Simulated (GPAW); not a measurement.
Input of a GPAW 26.7.0 run:

The input run.py:

```python
from ase.calculators.mixing import SumCalculator
from ase.filters import FrechetCellFilter
from ase.io import read, write
from ase.optimize import LBFGS
from ase.units import GPa
from dftd3.ase import DFTD3
from gpaw import GPAW, PW

atoms = read('POSCAR')

calc = GPAW(mode=PW(600),
            xc='revPBE',
            kpts={'size': (8, 8, 5), 'gamma': True},
            occupations={'name': 'fermi-dirac', 'width': 0.05},
            nbands=24,
            convergence={'density': 1e-05, 'forces': 0.0001},
            maxiter=150,
            txt='gpaw.txt')
atoms.calc = SumCalculator([calc, DFTD3(method='revpbe', damping='d3bj')])
opt = LBFGS(FrechetCellFilter(atoms, scalar_pressure=-2 * GPa), trajectory='relax.traj', logfile='-')
done = opt.run(fmax=0.05, steps=40)
calc.write('gs.gpw')
write('result.traj', atoms)
print('Converged:', done)
print('Cell:', atoms.cell.cellpar().round(4))
print('Volume:', round(atoms.get_volume(), 4))
print(atoms.get_scaled_positions().round(5))
```

POSCAR

```
ZrS2
1.0
    3.6913825498      0.0000000000      0.0000000000
   -1.8456912749      3.1968310632      0.0000000000
    0.0000000000      0.0000000000      6.0410770100
Zr S
1 2
Direct
    0.0000000000      0.0000000000      0.0000000000
    0.3333333333      0.6666666667      0.2379099700
    0.6666666667      0.3333333333      0.7620900300
```

Potentials or basis: the program's PAW data sets (release 1.2.1) made for this functional, pw.

Command:

```console
$ OMP_NUM_THREADS=1 python run.py
```

(1) Estimate the band gap on the k mesh.

(2) Predict the dispersion energy per atom.

(3) What does it give for the space group after relaxing (to 0.05 Å)?

(4) What does it give for the relaxed volume?

Results:

(1) 0.78 eV, indirect (least direct gap 1.46 eV).

(2) -0.686 eV.

(3) P-3m1 (No. 164).

(4) 22.11 Å³/atom.

Caveat: the real-space grid changes only in steps as the cell moves; an odd mesh through Γ misses points on the zone boundary, where band edges often lie.

Run time: the revPBE+D3(BJ) cell relaxation behind this (3 atoms in its input) took 6.8 min of wall time on one thread of Arm Neoverse V1. The host was shared with other jobs, which can slow a run.
